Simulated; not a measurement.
# TaS2: a line through a two-coordinate scan, part 2 of 2

One line of a two-coordinate grid on TaS2 (P6_3/mmc, No. 194; 6 atoms in the cell): volume per atom is varied, at c/a of the conventional cell = 3.417.

DFT PBE+D3(BJ), scalar-relativistic, plane waves, PAW. The steps go on from the part before.

## Step 7: Grid point (17.72 Å³, 3.417)

Contents of input.yaml:

```yaml
crystal:
  lattice:
    - [3.2996784165, 0.0, 0.0]
    - [-1.6498392082, 2.857605333, 0.0]
    - [0.0, 0.0, 11.275001149]
  atoms:
    - { symbol: Ta, position: [0.0, 0.0, 0.25] }
    - { symbol: Ta, position: [0.0, 0.0, 0.75] }
    - { symbol: S, position: [0.3333333333, 0.6666666667, 0.1165932393] }
    - { symbol: S, position: [0.6666666667, 0.3333333333, 0.6165932393] }
    - { symbol: S, position: [0.3333333333, 0.6666666667, 0.3834067607] }
    - { symbol: S, position: [0.6666666667, 0.3333333333, 0.8834067607] }
basis:
  ecutwfc: 420
kpoints:
  mp_grid: { grid: [15, 15, 4] }
hamiltonian:
  xc: pbe
  dispersion: d3bj
scf:
  occupations: { method: gaussian, width: 0.15 }
output:
  forces: true
  stress: true
  eigenvalues: true
  write_density: true
  write_potential: true
  elf: true
  volumetric_format: npy
```

On the command line:

```console
$ dft run input.yaml --threads 4 --pin off --max-ram 8192MiB --backend cpu --events-out ev --progress --plain --runs-dir out
```

Log, shortened:

```text
Warning: RAYON_NUM_THREADS=4 ignored (pool sized by the plan → 4); use --threads N
[...]
Pseudopotentials: kind: paw
Pseudopotential: Ta, paw, valence charge 13, recommended cutoff 420 eV (normal), Ta.paw
Pseudopotential: S, paw, valence charge 6, recommended cutoff 420 eV (normal), S.paw
Functional definition: PBE
[...]
Crystal: 6 atoms, lattice volume = 106.314 Å³
Basis set: ecut = 420 eV, 2113 PW (Γ), exchange–correlation on 48×48×160 points (8 copies of the dense FFT grid, shifted against one another)
Bands: 31, of which v1, the nominal top of the filled ones, is band 25 counted from 1 (24 counted from 0)
Symmetry: 24 space group operations
Space group: P63/mmc (ITA 194), of the structure as read, at distance tolerance 4.7e-5 Å
k-points: 81 of 900
[...]
SCF iter   1: F=—  HF=-23481.379068 eV  |F-HF|=—  |Δ(HF+E_count)|=         —  Δρ=3.95e-3  dr2=1.03e-2  ethr=1.77e-3  ⟨swp⟩=5.3  Hψ=11287  notcnv=0
[...]
SCF iter   6: F=-23481.384371 eV  HF=-23481.384371 eV  |F-HF|=1.01e-8  |Δ(HF+E_count)|=   9.21e-8  Δρ=4.10e-6  dr2=3.45e-8  ethr=2.00e-10  ⟨swp⟩=13.8  Hψ=19406  notcnv=0
[...]
SCF converged after 6 iterations
Free energy (F): -23481.384371 eV
[...]
E sigma→0 (E₀):  -23481.359678 eV
Entropy (-TS):   -0.049385 eV (-8.231 meV/atom)
Fermi energy:    11.074377 eV
[...]
--- Forces (eV/Å), atoms counted from 1 ---
  atom   1  Ta     0.00000000     0.00000000     0.00000000
  atom   2  Ta    -0.00000000    -0.00000000    -0.00000000
  atom   3  S     -0.00000000     0.00000000    -1.07228897
  atom   4  S      0.00000000    -0.00000000    -1.07228897
  atom   5  S      0.00000000     0.00000000     1.07228897
  atom   6  S      0.00000000    -0.00000000     1.07228897
[...]
--- Stress (GPa, compression-positive) ---
        4.016877       0.000000       0.000000
        0.000000       4.016877       0.000000
        0.000000       0.000000      11.023257
  P = ⅓ Tr σ = 6.3523 GPa (63.523 kbar)
--- Band table (eV; the first three rows and the last of 81) ---
[...]
```

Wall time 12 s (4 threads of Intel Xeon at 2.50GHz (Skylake/Cascade Lake), shared host); peak memory 0.56 GiB.

Density in a lattice plane of the grid's cell (edges 3.30 and 11.28 Å, at 0.000 of the third edge), which holds Ta.

Ten even steps from '0' (0.02 e/Å³) to '9' (4.41 e/Å³):
```
00000000
00001000
00001000
85100015
79300039
85100015
00001000
00001000
00000000
00000000
00000000
00001000
00001000
85100015
79300039
85100015
00001000
00001000
00000000
00000000
```
Columns run along the first of these edges and rows up along the second, over one cell in 8 and 20 even steps from the bottom left corner. Atoms in the plane (fractional): Ta at (0.00, 0.25), Ta at (0.00, 0.75).

ELF in the same plane.

Ten even steps from ' ' (0.01) to '@' (0.77):
```
    --**##**--  
..::**@@@@@@**::
..::++@@@@@@++::
@@%%--==**==--%%
  ##**::--::**##
@@%%--==**==--%%
....++@@@@@@++..
..::**@@@@@@**::
    --**##**--  
        ..      
    --**##**--  
..::**@@@@@@**::
....++@@@@@@++..
@@%%--==**==--%%
  ##**::--::**##
@@%%--==**==--%%
..::++@@@@@@++::
..::**@@@@@@**::
    --**##**--  
        ..      
```
Columns run along the first of these edges and rows up along the second, over one cell in 8 and 20 even steps from the bottom left corner. Atoms in the plane (fractional): Ta at (0.00, 0.25), Ta at (0.00, 0.75).

Both are smooth fields of the valence electrons: close to the nuclei they are not physical.

Outside the cores ELF peaks at 0.94 in the shell around S, 0.8 Å from S; 0.87 on the S–Ta line, 0.8 Å from S.

On the map this point reads 25 meV/atom.

## Step 8: Grid point (18.46 Å³, 3.417)

Edit input.yaml of step 7 so:

```diff
@@ -2,5 +2,5 @@
   lattice:
-    - [3.2996784165, 0.0, 0.0]
-    - [-1.6498392082, 2.857605333, 0.0]
-    - [0.0, 0.0, 11.275001149]
+    - [3.3448723591, 0.0, 0.0]
+    - [-1.6724361795, 2.8967444354, 0.0]
+    - [0.0, 0.0, 11.429428851]
   atoms:
@@ -25,5 +25 @@
   eigenvalues: true
-  write_density: true
-  write_potential: true
-  elf: true
-  volumetric_format: npy
```

On the command line:

```console
$ dft run input.yaml --threads 4 --pin off --max-ram 8192MiB --backend cpu --events-out ev --progress --plain --runs-dir out
```

Log, shortened:

```text
[...]
SCF converged after 6 iterations
Free energy (F): -23481.471333 eV
[...]
E sigma→0 (E₀):  -23481.445250 eV
Entropy (-TS):   -0.052165 eV (-8.694 meV/atom)
Fermi energy:    10.453670 eV
[...]
--- Forces (eV/Å), atoms counted from 1 ---
  atom   1  Ta    -0.00000000    -0.00000000     0.00000000
  atom   2  Ta     0.00000000     0.00000000    -0.00000000
  atom   3  S     -0.00000000    -0.00000000    -0.42018963
  atom   4  S     -0.00000000     0.00000000    -0.42018963
  atom   5  S      0.00000000    -0.00000000     0.42018963
  atom   6  S      0.00000000     0.00000000     0.42018963
[...]
--- Stress (GPa, compression-positive) ---
       -2.024189       0.000000       0.000000
        0.000000      -2.024189      -0.000000
        0.000000      -0.000000       4.505076
  P = ⅓ Tr σ = 0.1522 GPa (1.522 kbar)
--- Band table (eV; the first three rows and the last of 81) ---
[...]
```

Run time: 10 s. Hardware: 4 threads of Intel Xeon at 2.50GHz (Skylake/Cascade Lake), shared host; peak memory 0.56 GiB.

On the map this point reads 10 meV/atom.

## Step 9: The run at (19.20 Å³, 3.417)

Edit input.yaml of step 8 so:

```diff
@@ -2,5 +2,5 @@
   lattice:
-    - [3.3448723591, 0.0, 0.0]
-    - [-1.6724361795, 2.8967444354, 0.0]
-    - [0.0, 0.0, 11.429428851]
+    - [3.3888674734, 0.0, 0.0]
+    - [-1.6944337367, 2.934845322, 0.0]
+    - [0.0, 0.0, 11.5797601565]
   atoms:
```

On the command line:

```console
$ dft run input.yaml --threads 4 --pin off --max-ram 8192MiB --backend cpu --events-out ev --progress --plain --runs-dir out
```

Log, shortened:

```text
[...]
SCF converged after 6 iterations
Free energy (F): -23481.403487 eV
[...]
E sigma→0 (E₀):  -23481.375924 eV
Entropy (-TS):   -0.055126 eV (-9.188 meV/atom)
Fermi energy:    9.879379 eV
[...]
--- Forces (eV/Å), atoms counted from 1 ---
  atom   1  Ta    -0.00000000    -0.00000000     0.00000000
  atom   2  Ta     0.00000000     0.00000000     0.00000000
  atom   3  S      0.00000000    -0.00000000     0.14334892
  atom   4  S     -0.00000000     0.00000000     0.14334892
  atom   5  S      0.00000000    -0.00000000    -0.14334892
  atom   6  S     -0.00000000     0.00000000    -0.14334892
[...]
--- Stress (GPa, compression-positive) ---
       -6.912076       0.000000       0.000000
        0.000000      -6.912076       0.000000
        0.000000       0.000000      -0.844774
  P = ⅓ Tr σ = -4.8896 GPa (-48.896 kbar)
--- Band table (eV; the first three rows and the last of 81) ---
[...]
```

Wall time 13 s (4 threads of Intel Xeon at 2.50GHz (Skylake/Cascade Lake), shared host); peak memory 0.57 GiB.

That is 21 meV/atom from the zero.

## Step 10: Point (19.93 Å³, 3.417)

Edit input.yaml of step 9 so:

```diff
@@ -2,5 +2,5 @@
   lattice:
-    - [3.3888674734, 0.0, 0.0]
-    - [-1.6944337367, 2.934845322, 0.0]
-    - [0.0, 0.0, 11.5797601565]
+    - [3.431811021, 0.0, 0.0]
+    - [-1.7159055105, 2.9720355252, 0.0]
+    - [0.0, 0.0, 11.7264982586]
   atoms:
```

On the command line:

```console
$ dft run input.yaml --threads 4 --pin off --max-ram 8192MiB --backend cpu --events-out ev --progress --plain --runs-dir out
```

Log, shortened:

```text
[...]
SCF converged after 6 iterations
Free energy (F): -23481.209434 eV
[...]
E sigma→0 (E₀):  -23481.180375 eV
Entropy (-TS):   -0.058119 eV (-9.686 meV/atom)
Fermi energy:    9.345165 eV
[...]
--- Forces (eV/Å), atoms counted from 1 ---
  atom   1  Ta     0.00000000    -0.00000000     0.00000000
  atom   2  Ta     0.00000000     0.00000000     0.00000000
  atom   3  S     -0.00000000    -0.00000000     0.63183820
  atom   4  S     -0.00000000     0.00000000     0.63183820
  atom   5  S     -0.00000000    -0.00000000    -0.63183820
  atom   6  S      0.00000000     0.00000000    -0.63183820
[...]
--- Stress (GPa, compression-positive) ---
      -10.865645       0.000000       0.000000
        0.000000     -10.865645       0.000000
        0.000000       0.000000      -5.246564
  P = ⅓ Tr σ = -8.9926 GPa (-89.926 kbar)
--- Band table (eV; the first three rows and the last of 81) ---
[...]
```

Wall time 12 s (4 threads of Intel Xeon at 2.50GHz (Skylake/Cascade Lake), shared host); peak memory 0.59 GiB.

On the map this point reads 54 meV/atom.

## Step 11: The run at (20.67 Å³, 3.417)

Edit input.yaml of step 10 so:

```diff
@@ -2,5 +2,5 @@
   lattice:
-    - [3.431811021, 0.0, 0.0]
-    - [-1.7159055105, 2.9720355252, 0.0]
-    - [0.0, 0.0, 11.7264982586]
+    - [3.4736499038, 0.0, 0.0]
+    - [-1.7368249519, 3.0082690606, 0.0]
+    - [0.0, 0.0, 11.8694617214]
   atoms:
```

On the command line:

```console
$ dft run input.yaml --threads 4 --pin off --max-ram 8192MiB --backend cpu --events-out ev --progress --plain --runs-dir out
```

Log, shortened:

```text
[...]
SCF converged after 6 iterations
Free energy (F): -23480.913371 eV
[...]
E sigma→0 (E₀):  -23480.882838 eV
Entropy (-TS):   -0.061065 eV (-10.177 meV/atom)
Fermi energy:    8.848146 eV
[...]
--- Forces (eV/Å), atoms counted from 1 ---
  atom   1  Ta     0.00000000     0.00000000     0.00000000
  atom   2  Ta    -0.00000000    -0.00000000    -0.00000000
  atom   3  S     -0.00000000     0.00000000     1.05463482
  atom   4  S     -0.00000000    -0.00000000     1.05463482
  atom   5  S     -0.00000000     0.00000000    -1.05463482
  atom   6  S     -0.00000000    -0.00000000    -1.05463482
[...]
--- Stress (GPa, compression-positive) ---
      -14.042494      -0.000000       0.000000
       -0.000000     -14.042494      -0.000000
        0.000000      -0.000000      -8.863015
  P = ⅓ Tr σ = -12.3160 GPa (-123.160 kbar)
--- Band table (eV; the first three rows and the last of 81) ---
[...]
```

It took 14 s on 4 threads of Intel Xeon at 2.50GHz (Skylake/Cascade Lake), shared host; peak memory 0.59 GiB.

Energy on the map's scale: 103 meV/atom.

## Step 12: What came out

This closing draws on all 2 parts.

```
volume per atom (Å³)  step  energy (meV/atom)  slope (meV/atom per Å³)  pressure (GPa)  largest force on an atom (eV/Å)
               16.24     3                156                     −146            23.4                             2.71
               16.98     4                 71                      −87            14.0                             1.83
               17.72     7                 25                      −40             6.4                             1.07
               18.46     8                 10                       −1             0.2                             0.42
               19.20     9                 21                       31            −4.9                             0.14
               19.93    10                 54                       56            −9.0                             0.63
               20.67    11                103                       77           −12.3                             1.05
```

Energies count from the relaxed crystal. Slopes come from the forces (and the stress, where the cell changes), not from differences of energies.

```
                                                                          run                  outcome
step 5, run with occupations.width 0.3, dr2_threshold 0.0001 (against step 4)  converged, 6 SCF cycles
```

The lowest point of the line is at 18.46 Å³, 10 meV/atom from the zero. Energies and slopes round the minimum, fitted together, put the minimum at 18.475 Å³, with a curvature of about 47 meV/atom per (Å³)². V·d²E/dV² there is about 140 GPa, a bulk modulus under this line's constraint. The well is lopsided: two grid steps out, the energy rises by 61 meV/atom towards smaller values and 44 meV/atom towards larger ones. The highest point computed, at 16.24 Å³, lies 146 meV/atom above the lowest. This is one cut through a surface in two coordinates; the map's lowest point lies off it. With the other coordinates free, the energies away from the reference would be the same or lower. Spin-orbit coupling is left out for Ta.
